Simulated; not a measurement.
# TiS: energy against total moment, part 2 of 2

How does the energy of TiS change when the total moment of the cell is held at chosen values, and does the free SCF sit at the minimum of that curve? We look at TiS: the deposited crystal structure (space group P6_3/mmc), with 4 atoms per cell. Source: COD entry 9008918; the sample's temperature and pressure aren't taken into account.

DFT PBE, PAW, plane waves, scalar-relativistic. The steps go on from the part before.

## Step 9: Total moment fixed at 0.45 μB

input.yaml reads:

```yaml
crystal:
  lattice:
    - [3.29999834, 0.0, 0.0]
    - [-1.64999917, 2.8578824, 0.0]
    - [0.0, 0.0, 6.44]
  atoms:
    - { symbol: Ti, position: [0.0, 0.0, 0.0], spin: 0.225 }
    - { symbol: Ti, position: [0.0, 0.0, 0.5], spin: 0.225 }
    - { symbol: S, position: [0.33333333, 0.66666667, 0.25] }
    - { symbol: S, position: [0.66666667, 0.33333333, 0.75] }
magnetization:
  spin_polarized: true
  initial_magnetization: 0.45
  spin_locking: { lock_magnetization: hard }
hamiltonian:
  xc: pbe
  pseudopotentials: { kind: paw }
basis:
  ecutwfc: 420
kpoints:
  mp_grid: { grid: [7, 7, 3] }
scf:
  occupations: { method: fermi_dirac, width: 0.02 }
  lower_state_search: "off"
  max_iter: 150
output:
  forces: true
  stress: true
```

The program printed, shortened:

```text
[... 23 lines as in an earlier run ...]
Starting moments: Σ|m| = 0.45 μB on 2 of 4 sites
[... 2 lines as in an earlier run ...]
SCF iter   1: F=—  HF=-6809.584154 eV  |F-HF|=—  |Δ(HF+E_count)|=         —  Δρ=2.40e-2 (↑2.23e-2 ↓2.40e-2)  dr2=1.78e0  dr2_m=6.14e-3  M=0.450 μB ∫|m|=0.471 μB  β_m=0.30  ethr=3.10e-3  ⟨swp⟩=5.3  Hψ=3263  notcnv=0
[...]
[... 1 line as in an earlier run ...]
[...]
SCF iter   9: F=-6809.207955 eV  HF=-6809.207955 eV  |F-HF|=9.77e-10  |Δ(HF+E_count)|=   3.21e-9  Δρ=6.65e-7 (↑6.65e-7 ↓6.58e-7)  dr2=1.50e-9  dr2_m=1.64e-12  M=0.450 μB ∫|m|=0.477 μB  ethr=6.39e-11  ⟨swp⟩=1.9  Hψ=2179  notcnv=0
[...]
SCF converged after 9 iterations
[... 1 line as in an earlier run ...]
Magnetization: 0.4500 μB (18.2250 up, 17.7750 down)
Absolute magnetization: 0.4766 μB (∫|ρ↑−ρ↓|, with the PAW one-centre terms)
Spin contamination: 0.0012 ħ² per cell (⟨S²⟩ above its minimum at these occupations)
Per-site moments (μB) at R_I (Å): [(0.16740209442402995, 1.0289453740698304), (0.1674020944240301, 1.0289453740698304), (-0.0035623656898475468, 1.0289453740698304), (-0.003562365689847439, 1.0289453740698304)]
Free energy (F): -6809.207955 eV
[...]
E sigma→0 (E₀):  -6809.205911 eV
Entropy (-TS):   -0.004088 eV (-1.022 meV/atom)
Fermi energy:    13.479088 (↑ 13.580388, ↓ 13.377788) eV
[...]
--- Forces (eV/Å), atoms counted from 1 ---
  atom   1  Ti     0.00000000    -0.00000000    -0.00000000
  atom   2  Ti     0.00000000    -0.00000000    -0.00000000
  atom   3  S     -0.00000000     0.00000000     0.00000000
  atom   4  S      0.00000000    -0.00000000     0.00000000
[...]
--- Stress (GPa, compression-positive) ---
       -2.712811      -0.000000       0.000000
        0.000000      -2.712811       0.000000
        0.000000       0.000000      -1.892922
  P = ⅓ Tr σ = -2.4395 GPa (-24.395 kbar)
```

Run time: 1.6 s. Hardware: 2 threads of an Arm CPU, shared host; peak memory 0.33 GiB.

Moments: Ti1 0.17, Ti2 0.17 μB; total 0.45 μB per cell; the free energy is 24 meV per cell above that of step 2.

## Step 10: Total moment fixed at 0.75 μB

input.yaml, as its differences from that of step 9:

```diff
@@ -6,4 +6,4 @@
   atoms:
-    - { symbol: Ti, position: [0.0, 0.0, 0.0], spin: 0.225 }
-    - { symbol: Ti, position: [0.0, 0.0, 0.5], spin: 0.225 }
+    - { symbol: Ti, position: [0.0, 0.0, 0.0], spin: 0.375 }
+    - { symbol: Ti, position: [0.0, 0.0, 0.5], spin: 0.375 }
     - { symbol: S, position: [0.33333333, 0.66666667, 0.25] }
@@ -12,3 +12,3 @@
   spin_polarized: true
-  initial_magnetization: 0.45
+  initial_magnetization: 0.75
   spin_locking: { lock_magnetization: hard }
```

The program printed, shortened:

```text
[... 23 lines as in an earlier run ...]
Starting moments: Σ|m| = 0.75 μB on 2 of 4 sites
[... 2 lines as in an earlier run ...]
SCF iter   1: F=—  HF=-6809.530794 eV  |F-HF|=—  |Δ(HF+E_count)|=         —  Δρ=2.52e-2 (↑2.17e-2 ↓2.52e-2)  dr2=1.80e0  dr2_m=1.45e-2  M=0.750 μB ∫|m|=0.776 μB  β_m=0.30  ethr=3.10e-3  ⟨swp⟩=5.3  Hψ=3261  notcnv=0
[...]
[... 1 line as in an earlier run ...]
[...]
SCF iter   9: F=-6809.164008 eV  HF=-6809.164008 eV  |F-HF|=1.96e-10  |Δ(HF+E_count)|=   3.44e-9  Δρ=3.53e-7 (↑3.30e-7 ↓3.53e-7)  dr2=3.23e-10  dr2_m=4.83e-12  M=0.750 μB ∫|m|=0.774 μB  ethr=5.81e-11  ⟨swp⟩=1.8  Hψ=2186  notcnv=0
[...]
SCF converged after 9 iterations
[... 1 line as in an earlier run ...]
Magnetization: 0.7500 μB (18.3750 up, 17.6250 down)
Absolute magnetization: 0.7739 μB (∫|ρ↑−ρ↓|, with the PAW one-centre terms)
Spin contamination: 0.0025 ħ² per cell (⟨S²⟩ above its minimum at these occupations)
Per-site moments (μB) at R_I (Å): [(0.27281903578201794, 1.0289453740698304), (0.272819035782018, 1.0289453740698304), (6.544977634736316e-6, 1.0289453740698304), (6.544977634869076e-6, 1.0289453740698304)]
Free energy (F): -6809.164008 eV
[...]
E sigma→0 (E₀):  -6809.161626 eV
Entropy (-TS):   -0.004764 eV (-1.191 meV/atom)
Fermi energy:    13.535364 (↑ 13.736107, ↓ 13.334621) eV
[... 15 lines left out: energy terms ...]
--- Forces (eV/Å), atoms counted from 1 ---
  atom   1  Ti     0.00000000     0.00000000     0.00000000
  atom   2  Ti     0.00000000    -0.00000000     0.00000000
  atom   3  S     -0.00000000     0.00000000     0.00000000
  atom   4  S     -0.00000000    -0.00000000     0.00000000
[...]
--- Stress (GPa, compression-positive) ---
       -1.739019       0.000000       0.000000
       -0.000000      -1.739019       0.000000
        0.000000       0.000000      -2.461221
  P = ⅓ Tr σ = -1.9798 GPa (-19.798 kbar)
```

Run time: 1.7 s. Hardware: 2 threads of an Arm CPU, shared host; peak memory 0.33 GiB.

Site moments Ti1 0.27, Ti2 0.27 μB, total 0.75 μB; the free energy is 68 meV per cell above that of step 2.

## Step 11: Total moment fixed at 1.05 μB

input.yaml, as its differences from that of step 10:

```diff
@@ -6,4 +6,4 @@
   atoms:
-    - { symbol: Ti, position: [0.0, 0.0, 0.0], spin: 0.375 }
-    - { symbol: Ti, position: [0.0, 0.0, 0.5], spin: 0.375 }
+    - { symbol: Ti, position: [0.0, 0.0, 0.0], spin: 0.525 }
+    - { symbol: Ti, position: [0.0, 0.0, 0.5], spin: 0.525 }
     - { symbol: S, position: [0.33333333, 0.66666667, 0.25] }
@@ -12,3 +12,3 @@
   spin_polarized: true
-  initial_magnetization: 0.75
+  initial_magnetization: 1.05
   spin_locking: { lock_magnetization: hard }
```

The program printed, shortened:

```text
[... 23 lines as in an earlier run ...]
Starting moments: Σ|m| = 1.05 μB on 2 of 4 sites
[... 2 lines as in an earlier run ...]
SCF iter   1: F=—  HF=-6809.457139 eV  |F-HF|=—  |Δ(HF+E_count)|=         —  Δρ=2.67e-2 (↑2.14e-2 ↓2.67e-2)  dr2=1.84e0  dr2_m=2.83e-2  M=1.050 μB ∫|m|=1.082 μB  β_m=0.30  ethr=3.10e-3  ⟨swp⟩=5.3  Hψ=3260  notcnv=0
[...]
[... 1 line as in an earlier run ...]
[...]
SCF iter   9: F=-6809.100949 eV  HF=-6809.100949 eV  |F-HF|=1.41e-9  |Δ(HF+E_count)|=   5.86e-9  Δρ=9.44e-7 (↑9.44e-7 ↓7.70e-7)  dr2=2.15e-9  dr2_m=2.29e-11  M=1.050 μB ∫|m|=1.077 μB  ethr=1.11e-10  ⟨swp⟩=1.5  Hψ=2213  notcnv=0
[...]
SCF converged after 9 iterations
[... 1 line as in an earlier run ...]
Magnetization: 1.0500 μB (18.5250 up, 17.4750 down)
Absolute magnetization: 1.0778 μB (∫|ρ↑−ρ↓|, with the PAW one-centre terms)
Spin contamination: 0.0040 ħ² per cell (⟨S²⟩ above its minimum at these occupations)
Per-site moments (μB) at R_I (Å): [(0.3772465820625701, 1.0289453740698304), (0.3772465820625702, 1.0289453740698304), (0.0022020970355053084, 1.0289453740698304), (0.0022020970355053414, 1.0289453740698304)]
Free energy (F): -6809.100949 eV
[...]
E sigma→0 (E₀):  -6809.097489 eV
Entropy (-TS):   -0.006921 eV (-1.730 meV/atom)
Fermi energy:    13.524106 (↑ 13.741254, ↓ 13.306958) eV
[... 15 lines left out: energy terms ...]
--- Forces (eV/Å), atoms counted from 1 ---
  atom   1  Ti     0.00000000    -0.00000000    -0.00000000
  atom   2  Ti     0.00000000    -0.00000000     0.00000000
  atom   3  S     -0.00000000     0.00000000     0.00000000
  atom   4  S      0.00000000    -0.00000000     0.00000000
[...]
--- Stress (GPa, compression-positive) ---
       -0.568476       0.000000       0.000000
       -0.000000      -0.568476       0.000000
        0.000000       0.000000      -3.014935
  P = ⅓ Tr σ = -1.3840 GPa (-13.840 kbar)
```

Wall time 1.7 s (2 threads of an Arm CPU, shared host); peak memory 0.33 GiB.

Moments: Ti1 0.38, Ti2 0.38 μB; total 1.05 μB per cell; the free energy is 131 meV per cell above that of step 2.

## Step 12: Parallel moments scaled by 0.1, free total moment

input.yaml reads:

```yaml
crystal:
  lattice:
    - [3.29999834, 0.0, 0.0]
    - [-1.64999917, 2.8578824, 0.0]
    - [0.0, 0.0, 6.44]
  atoms:
    - { symbol: Ti, position: [0.0, 0.0, 0.0], spin: 0.1 }
    - { symbol: Ti, position: [0.0, 0.0, 0.5], spin: 0.1 }
    - { symbol: S, position: [0.33333333, 0.66666667, 0.25] }
    - { symbol: S, position: [0.66666667, 0.33333333, 0.75] }
magnetization:
  spin_polarized: true
hamiltonian:
  xc: pbe
  pseudopotentials: { kind: paw }
basis:
  ecutwfc: 420
kpoints:
  mp_grid: { grid: [7, 7, 3] }
scf:
  occupations: { method: fermi_dirac, width: 0.02 }
  lower_state_search: "off"
output:
  forces: true
  stress: true
```

The program printed, shortened:

```text
[... 22 lines as in an earlier run ...]
Starting moments: Σ|m| = 0.2 μB on 2 of 4 sites
[... 2 lines as in an earlier run ...]
SCF iter   1: F=—  HF=-6809.610939 eV  |F-HF|=—  |Δ(HF+E_count)|=         —  Δρ=2.46e-2 (↑2.11e-2 ↓2.46e-2)  dr2=1.76e0  dr2_m=4.80e-3  M=0.093 μB ∫|m|=0.111 μB  β_m=0.30  ethr=3.10e-3  ⟨swp⟩=5.3  Hψ=3261  notcnv=0
[...]
[... 1 line as in an earlier run ...]
[...]
spin-set hold released at iteration 8 (site moments contracting): the magnetisation degrees of freedom join the quasi-Newton model from the next iteration; the mixer history was flushed
[...]
SCF iter  15: F=-6809.231791 eV  HF=-6809.231791 eV  |F-HF|=3.25e-10  |Δ(HF+E_count)|=   2.14e-9  Δρ=4.94e-7 (↑4.94e-7 ↓3.18e-7)  dr2=5.28e-10  dr2_m=1.48e-11  M=-0.000 μB ∫|m|=0.000 μB  ethr=1.64e-11  ⟨swp⟩=1.0  Hψ=2182  notcnv=0
WARN: the starting moments were not kept: the SCF closed with an absolute magnetisation of 6.1e-5 μB, where they sum to 0.2 μB in size (2 sites). That is at most 0.1 of that sum. Measured as dr2_m measures the in/out step, that magnetisation stands 7.7e-10 eV from none, at or under the [...]
SCF converged after 15 iterations
Magnetization: -0.0001 μB (18.0000 up, 18.0000 down)
Absolute magnetization: 0.0001 μB (∫|ρ↑−ρ↓|, with the PAW one-centre terms)
Spin contamination: 0.0000 ħ² per cell (⟨S²⟩ above its minimum at these occupations)
Per-site moments (μB) at R_I (Å): [(-2.1161613070789094e-5, 1.0289453740698304), (-2.1161613070732445e-5, 1.0289453740698304), (5.962086601624353e-7, 1.0289453740698304), (5.962086601980365e-7, 1.0289453740698304)]
Free energy (F): -6809.231791 eV
[...]
E sigma→0 (E₀):  -6809.229412 eV
Entropy (-TS):   -0.004757 eV (-1.189 meV/atom)
Fermi energy:    13.450145 eV
[... 15 lines left out: energy terms ...]
--- Forces (eV/Å), atoms counted from 1 ---
  atom   1  Ti     0.00000000    -0.00000000     0.00000000
  atom   2  Ti     0.00000000    -0.00000000     0.00000000
  atom   3  S      0.00000000     0.00000000     0.00000000
  atom   4  S      0.00000000    -0.00000000     0.00000000
[...]
--- Stress (GPa, compression-positive) ---
       -3.202888       0.000000       0.000000
       -0.000000      -3.202888       0.000000
        0.000000       0.000000      -1.465523
  P = ⅓ Tr σ = -2.6238 GPa (-26.238 kbar)
```

It took 2.4 s on 2 threads of an Arm CPU, shared host; peak memory 0.33 GiB.

Site moments Ti1 0.00, Ti2 0.00 μB, total 0.00 μB; the free energy is that of step 2 within 0.5 meV.

## Step 13: The curve

| M (μB/cell) | above lowest (meV/cell) | moments of Ti1 Ti2 (μB) | pressure (GPa) |
| --- | --- | --- | --- |
| 0.00 | 0 | 0.00 0.00 | -2.6 |
| 0.15 | 1 | 0.05 0.05 | -2.6 |
| 0.30 | 9 | 0.11 0.11 | -2.5 |
| 0.45 | 24 | 0.17 0.17 | -2.4 |
| 0.60 | 41 | 0.22 0.22 | -2.2 |
| 0.75 | 68 | 0.27 0.27 | -2.0 |
| 0.90 | 99 | 0.33 0.33 | -1.7 |
| 1.05 | 131 | 0.38 0.38 | -1.4 |
| 1.20 | 164 | 0.43 0.43 | -1.0 |

The 11 runs of this session took 19 s in all, from 0.83 s to 3 s each.

M (μB), meV per cell and a bar:
```
     0.00          0 
     0.15          1 
     0.30          9 ##
     0.45         24 ####
     0.60         41 ########
     0.75         68 ############
     0.90         99 ##################
     1.05        131 ########################
     1.20        164 ##############################
```

## Step 14: What came out

What follows sums up all 2 parts.

```
                                                      quantity                                    value
                                       lowest fixed-moment run  M = 0.00 μB, 0 meV above the lowest run
                                              free runs end at         0.00 μB (0 meV), 0.00 μB (0 meV)
cost of M = 0 (from this start; opposed moments can cost less)                           0 meV per cell
                                         cost of the largest M              164 meV per cell at 1.20 μB
```

**Reading.** The curve is lowest at its point M = 0.00 μB. With the constraint off the moment settles at 0.00 μB, the lowest energy of all runs.
